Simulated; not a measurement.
**CsSn₂Br₅: 119Sn Mössbauer parameters**

Cell: a computed structure from the Materials Project (it need not be an observed phase).

Space group I4/mcm (No. 140); a = 8.5529, c = 15.7716 Å.

```
site  Wyckoff  site symmetry       x       y       z
  Cs       4a            422  0.0000  0.0000  0.2500
  Sn       8h           m.2m  0.6851  0.1851  0.0000
 Br7      16l            ..m  0.3393  0.8393  0.6264
Br13       4c          4/m..  0.0000  0.0000  0.5000
```

One atom of each set is listed; the run and its k-mesh use a cell of 16 atoms with edges of 9.94, 9.94, 9.94 Å.

All values are calculated (DFT, PBE, plane waves and PAW, scalar-relativistic, 420 eV cutoff, Γ-centred 5×5×5 k-points, Fermi–Dirac smearing 0.02 eV), not measured.

Isomer shifts (against SnO₂) follow from the electron density at the nucleus, δ = α(ρ − ρ₀), with α = 0.099 mm s⁻¹ a₀³ and ρ₀ = 183191.44 a₀⁻³ from a line fitted to 8 measured compounds at this level of theory (rms miss 0.12 mm/s). ΔE_Q = ½eQV_zz(1 + η²/3)^½ with Q = -0.132 b for the 23.9 keV state.

**Question.** Where do the absorption lines lie?

**Answer.** Sn (4 atoms a cell): δ = 3.87, |ΔE_Q| = 1.27 mm/s, a doublet at 3.24 and 4.50 mm/s.

Without spin–orbit coupling (the program notes it for Sn) the gradients can shift by some per cent, and by up to a factor of two, as the program warns. Shifts outside the range of the fitted compounds (-0.5 to 3.2 mm/s for Sn) are extrapolations.

Cost: the run behind this (16 atoms in its input) took 50 s on one thread of Intel Xeon 6975P-C (Granite Rapids). The command was `dft run input.yaml --threads 1 --pin off --max-ram 2560MiB --backend cpu --events-out ev --progress --plain --runs-dir out`. The host was shared, so the time is rough. The program was a development build.
